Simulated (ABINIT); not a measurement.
A calculation with ABINIT 10.8.3 (patched build) of CaCl2 (native input, structure typed inline):

Contents of run.abi:

```
# Pseudopotentials
pp_dirpath "./"
pseudos "Ca.GGA_PBE-JTH.xml, Cl.GGA_PBE-JTH.xml"

# Structure
acell 12.1041464334 12.1041464334 7.9072291168
rprim
     1.0000000000     0.0000000000     0.0000000000
     0.0000000000     1.0000000000     0.0000000000
     0.0000000000     0.0000000000     1.0000000000
ntypat 2
znucl 20 17
natom 6
typat 1 1 2 2 2 2
xcart
     0.0000000000     0.0000000000     0.0000000000
     6.0520732167     6.0520732167     3.9536145584
     2.3820491751     9.7220972584     3.9536145584
     3.6700240417     3.6700240417     0.0000000000
     9.7220972584     2.3820491751     3.9536145584
     8.4341223918     8.4341223918     0.0000000000

# Plane-wave basis
ecut 25.0
pawecutdg 47.0
pawxcdev 0

# k points
kptopt 1
ngkpt 4 4 7
nshiftk 1
shiftk 0.0 0.0 0.0

# Exchange and correlation
ixc 11

# Bands and occupations
nband 29
occopt 3
tsmear 0.00183747

# SCF cycle
nstep 100
tolvrs 1.0e-9

# Output
iomode 3
prtwf 0
prtden 0
prteig 0
prtebands 0
enunit 2
prtvol 2
```

Potentials or basis: JTH PAW PBE v2.0.

Command:

```console
$ abinit run.abi > log 2>&1
```

The cell comes from a database or a generator and needn't be the stable form of this composition.

Question: Write the same calculation in another form: native input, structure from a POSCAR.

Answer: As run:

The input run.abi:

```
# Pseudopotentials
pp_dirpath "./"
pseudos "Ca.GGA_PBE-JTH.xml, Cl.GGA_PBE-JTH.xml"

# Structure
structure "poscar:POSCAR"
natom 6

# Plane-wave basis
ecut 25.0
pawecutdg 47.0
pawxcdev 0

# k points
kptopt 1
ngkpt 4 4 7
nshiftk 1
shiftk 0.0 0.0 0.0

# Exchange and correlation
ixc 11

# Bands and occupations
nband 29
occopt 3
tsmear 0.05 eV

# SCF cycle
nstep 100
tolvrs 1.0e-9

# Output
iomode 3
prtwf 0
prteig 0
prtebands 0
enunit 1
prtden 1
prtvha 1
prtvclmb 1
prtpot 1
```

The input POSCAR:

```
CaCl2
1.0
    6.4052384500      0.0000000000      0.0000000000
    0.0000000000      6.4052384500      0.0000000000
    0.0000000000      0.0000000000      4.1843254500
Ca Cl
2 4
Direct
    0.0000000000      0.0000000000      0.0000000000  Ca
    0.5000000000      0.5000000000      0.5000000000  Ca
    0.1967961300      0.8032038700      0.5000000000  Cl
    0.3032038700      0.3032038700      0.0000000000  Cl
    0.8032038700      0.1967961300      0.5000000000  Cl
    0.6967961300      0.6967961300      0.0000000000  Cl
```

Potentials or basis: JTH PAW PBE v2.0.

Run with:

```sh
$ abinit run.abi > log 2>&1
```

Both were run:

|  | native input, structure typed inline | native input, structure from a POSCAR |
| --- | --- | --- |
| Pressure | 0.6 GPa | 0.6 GPa |
| Largest force | 0.005 eV/Å | 0.005 eV/Å |
| Band gap on the k mesh | 5.34 eV, direct | 5.34 eV, direct |
| Valence electrons inside the program's atomic spheres | Ca 7.40; Cl 4.38 | Ca 7.40; Cl 4.38 |

Keys that steer only the numerical path or the files written may differ.

Caveat: an odd mesh through Γ misses points on the zone boundary, where band edges often lie.

Time and hardware: of two timed runs behind this (PBE single point; inputs of 6 atoms), the shorter took 4.1 min of wall time and the longer 5.3 min, on one thread of Intel Xeon Platinum 8175M (Skylake/Cascade Lake) or Intel Xeon Platinum 8259CL (Skylake/Cascade Lake). The hosts were shared, so the times are rough.
